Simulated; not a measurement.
## Ti3Nb under changes of volume

One of the cells (17.565 Å³/atom); the others are scaled copies at fixed shape and fractional positions:

```
Nb Ti
1.0
    -1.97757    1.97757    4.49151
     1.97757   -1.97757    4.49151
     1.97757    1.97757   -4.49151
Nb Ti
1 3
Direct
  0.00000 0.00000 0.00000
  0.50000 0.50000 0.00000
  0.25000 0.75000 0.50000
  0.75000 0.25000 0.50000
```

The cell comes from a database or a generator and needn't be the stable form of this composition.

- Program: an electronic-structure code
- Functional: LDA
- Potentials or basis: built-in PAW
- Cutoff: 420 eV (not typed: the program's choice for these potentials)
- k mesh: 9 × 9 × 9
- Occupations: fermi-dirac, width 0.05 eV
- Spin: no spin polarisation

```tsv
volume (Å³/atom)	energy over the lowest point (meV/atom)	pressure (GPa)
16.511	0.00	-1.9
16.863	7.24	-4.6
17.214	20.07	-7.0
17.565	37.99	-9.2
17.917	60.54	-11.2
18.268	?	?
18.619	117.80	-14.6
```

Q: What does the run at 18.268 Å³/atom give?

A: Energy over the lowest point 87.27 meV/atom; pressure -13.0 GPa.

Worked out: A Birch-Murnaghan fit of order 3 (a polynomial in V^(-2/3)) to the other rows has its minimum at 16.28 Å³/atom, just outside them, with B0 = V·E''(V) = 139 GPa and B' = 3.5 at fixed shape and positions, which overstates the stiffness. It gives 87.27 meV/atom at 18.268 Å³/atom, against the run's 87.27, and -dE/dV = -13.1 GPa, against -13.0.

Energies are extrapolated to zero smearing.

Caveats: the PAW data sets come from PBE, with cores solved anew for the run's functional, which leaves a small shift of forces and pressure.

Time and hardware: 7 timed runs behind this (LDA single point; inputs of 4 atoms) needed 3.7 to 6.2 s of wall time each (median 4.2 s), on 2 threads of Arm Neoverse V2. Launch command: `dft run input.yaml --threads 2 --pin off --max-ram 5632MiB --backend cpu --events-out ev --progress --plain --runs-dir out`. The hosts were shared with other jobs. The program was a development build.
